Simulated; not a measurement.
# ZrOs: straining the crystal, biaxial strain in the a-b plane

One table from this session's results is given with a row withheld; the runs are named, their logs left out.

Program: an electronic-structure code. Level of theory: DFT r2SCAN, scalar-relativistic, plane waves, PAW. These are calculated values, not measurements.

2 further runs of the same task are left out: 2 set aside as unsound or not needed.

**The structure to begin with**

It takes space group Pm-3m (No. 221, cubic). Conventional cell: a = 3.273 Å, b = 3.273 Å, c = 3.273 Å, α = 90.00°, β = 90.00°, γ = 90.00°. Around Zr (site symmetry m-3m) lie 8 Os at 2.83 Å. Os (site symmetry m-3m) is surrounded by 8 Zr at 2.83 Å.

Structure file:

```
CELL_PARAMETERS angstrom
3.27293 0.00000 0.00000
0.00000 3.27293 0.00000
0.00000 0.00000 3.27293
ATOMIC_POSITIONS crystal
Zr 0.50000 0.50000 0.50000
Os 0.00000 0.00000 0.00000
```

This cell was relaxed beforehand with the same method: volume 17.53 Å³/atom, gap on the mesh none (metal).

The unstrained cell was computed beforehand with the same settings: E(σ→0) = -15593.9170 eV for 2 atoms, gap none (metal).

Set-up of the first run:

File input.yaml:

```yaml
crystal:
  lattice:
    - [3.2401996481, 0.0, 0.0]
    - [0.0, 3.2401996481, 0.0]
    - [0.0, 0.0, 3.2925665111]
  atoms:
    - { symbol: Zr, position: [0.5, 0.5, 0.5] }
    - { symbol: Os, position: [0.0, 0.0, 0.0] }
basis:
  ecutwfc: 500
kpoints:
  mp_grid: { grid: [16, 16, 16] }
hamiltonian:
  xc: r2scan
scf:
  occupations: { method: gaussian, width: 0.1 }
output:
  forces: true
  stress: true
  eigenvalues: true
relax:
  adjacent_minimum: "off"
  f_tol: 0.008
  max_steps: 40
  cell: { stress_tol: 0.015, fix: [a, b, gamma] }
```

Command:

```bash
dft run input.yaml --threads 1 --pin off --max-ram 2560MiB --backend cpu --events-out ev --progress --plain --runs-dir out
```

Steps of the session up to this table: Strain -1.0 %; Strain +1.0 %; The cell strained by -2.0 %; Strain +2.0 %; At -3.0 %; At +3.0 %.

One table of the session follows, with a row left open; its other results are not shown here.

Lengths are those of the vectors of the cell that was run; stresses in GPa:

| strain (%) | ΔE (meV/atom) | a (Å) | b (Å) | c (Å) |
| --- | --- | --- | --- | --- |
| -3.0 | 45.0 | 3.175 | 3.175 | 3.345 |
| -2.0 | 19.7 | 3.207 | 3.207 | 3.319 |
| -1.0 | 4.9 | 3.240 | 3.240 | 3.296 |
| +0.0 | 0.0 | 3.273 | 3.273 | 3.273 |
| +1.0 | 4.5 | 3.306 | 3.306 | 3.253 |
| +2.0 | ? | ? | ? | ? |
| +3.0 | 41.4 | 3.371 | 3.371 | 3.216 |

Estimate the missing values for strain (%) = +2.0.

Worked estimate for «ΔE (meV/atom)». A straight line through the neighbours (1.0, 4.5) and (3.0, 41.4) gives 4.5 + (41.4 − 4.5) × (2.0 − 1.0) / (3.0 − 1.0) = 22.9; a parabola fitted to 3 rows on both sides gives 18.3.

The run gave: ΔE (meV/atom): 18.5; a (Å): 3.338; b (Å): 3.338; c (Å): 3.234. In «ΔE (meV/atom)» the line misses by +4.4 and the parabola by -0.2.

ΔE is over the unstrained cell. Stress in GPa, positive in compression, on the Cartesian axes of the input. 

Wall time of the runs with 2 atoms in the input: r2SCAN single point, 11 s; r2SCAN cell relaxation (7 runs), 77 s to 2.3 min each. They ran on one thread of various Arm Neoverse processors. Each time covers all that its run computed. The hosts were shared, so the times are rough. The program was a development build.
